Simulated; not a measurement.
**H5NO: field gradients at two levels of theory**

Cell: a computed structure from the Materials Project (it need not be an observed phase).

Space group P2_12_12_1 (No. 19); a = 5.0854, b = 6.1960, c = 7.8345 Å.

| site | Wyckoff | site symmetry | x | y | z |
| --- | --- | --- | --- | --- | --- |
| H1 | 4a | 1 | 0.7508 | 0.7157 | 0.3617 |
| H2 | 4a | 1 | 0.7425 | 0.6991 | 0.5636 |
| H3 | 4a | 1 | 0.4206 | 0.4230 | 0.3743 |
| H4 | 4a | 1 | 0.7600 | 0.3038 | 0.5940 |
| H5 | 4a | 1 | 0.0962 | 0.4219 | 0.3761 |
| N | 4a | 1 | 0.7417 | 0.8364 | 0.1638 |
| O | 4a | 1 | 0.7621 | 0.6101 | 0.4616 |

One atom of each set is listed.

First run. Method: Kohn–Sham DFT, PBE, plane waves and PAW, scalar-relativistic, 420 eV cutoff, Γ-centred 4×4×3 k-points, Fermi–Dirac smearing 0.02 eV.

| site | V_zz (10²¹ V/m²) | η |
| --- | --- | --- |
| H1 | 2.22 | 0.18 |
| H2 | 4.18 | 0.10 |
| H3 | 3.24 | 0.11 |
| H4 | 3.33 | 0.09 |
| H5 | 3.25 | 0.12 |
| N | -6.69 | 0.02 |
| O | -13.71 | 0.91 |

Second run. The same atoms and settings, except that the functional is r2SCAN and the cutoff is 500 eV.

(1) What does the second run give?

Answers

(1) 

```
site    V_zz     η  change of V_zz
  H1    2.12  0.19           -0.10
  H2    4.10  0.11           -0.08
  H3    3.20  0.12           -0.04
  H4    3.28  0.10           -0.05
  H5    3.20  0.12           -0.05
   N   -6.91  0.02           -0.22
   O  -14.24  0.90           -0.53
```

The largest change of V_zz is on O, from -13.71 to -14.24. In per cent, |V_zz| changes by -5 to -2 on H, +3 on N, +4 on O (all sites that start above 0.5).

The lattice is static: at room temperature NH₃ and water may turn and average the couplings of their hydrogen.
For the first run: The largest force is 0.3 eV/Å, so the atoms aren't at the calculated equilibrium and relaxing them would move these values.
For the second run: The largest force is 0.7 eV/Å, so the atoms aren't at the calculated equilibrium and relaxing them would move these values.

Cost: of two timed runs behind this (inputs of 28 atoms), the shorter took 40 s of wall time and the longer 82 s, on one thread of Arm Neoverse V1. Launch command: `dft run input.yaml --threads 1 --pin off --max-ram 2560MiB --backend cpu --events-out ev --progress --plain --runs-dir out`. The hosts were shared with other jobs. The program was a development build.
